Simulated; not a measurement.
Runs of the program on Sr3SnO. The structure is cubic, space group Pm-3m (No. 221). The conventional cell has a = 5.120 Å, b = 5.120 Å, c = 5.120 Å, α = 90.00°, β = 90.00°, γ = 90.00°. Sn (site symmetry m-3m) is surrounded by 12 Sr at 3.62 Å. Sr (site symmetry 4/mmm) has 2 O at 2.56 Å as nearest neighbours. Around O (site symmetry m-3m) lie 6 Sr at 2.56 Å.

```tsv
task	level	potentials or basis	spin	cell	cutoff (eV)	points for each segment of the path	gap on the mesh (eV)	pressure (GPa)	V0 of scaled cells (Å³/atom)	B0 (GPa)
equation of state	PBEsol	PseudoDojo PBEsol stringent	off	as given	1388	-	-	-	26.37	(c)
band structure	r2SCAN	built-in PAW	SOC, no magnetisation	as given	500	14	(a)	(b)	-	-
equation of state	PBE	built-in PAW small core	off	as given	420	-	-	-	27.68	44
equation of state	PBE+D3(BJ)	built-in PAW	off	as given	420	-	-	-	26.67	48
relaxation of cell and atoms	revPBE	built-in PAW	off	relaxed	420	-	none	0.0	-	-
```

Alike in all rows: k mesh 5 × 5 × 5; smearing fermi-dirac 0.05 eV.

Task: Estimate the missing entries.

Result: (a) 0.10; (b) 0.7; (c) 49.

Caveats: the PAW data sets come from PBE, with cores solved anew for the run's functional, which leaves a small shift of forces and pressure (some runs); the k mesh misses the band edges, so the gap on the mesh is wider than the one along the path (some runs); the plane-wave basis is chosen anew once the cell has moved, so the energies of steps on either side of that aren't comparable (some runs).

A k mesh can miss the band edges, and rows without SOC leave out spin-orbit coupling on Sn, Sr.

A gap of «none» marks a metal or a gap under the smearing width.

Wall-clock times with 5 atoms in the input: revPBE cell relaxation, 11 s; PBE+D3(BJ) equation of state, 11 s; PBE equation of state, 12 s; PBEsol equation of state, 62 s; r2SCAN band structure with spin-orbit coupling, 2 min. They ran on 2 threads of Arm Neoverse V1. Launch command of the longest: `dft run input.yaml --threads 2 --pin off --max-ram 5120MiB --backend cpu --events-out ev --progress --plain --runs-dir out`. This isn't a like-for-like benchmark. The hosts were shared with other jobs. The program was a development build.
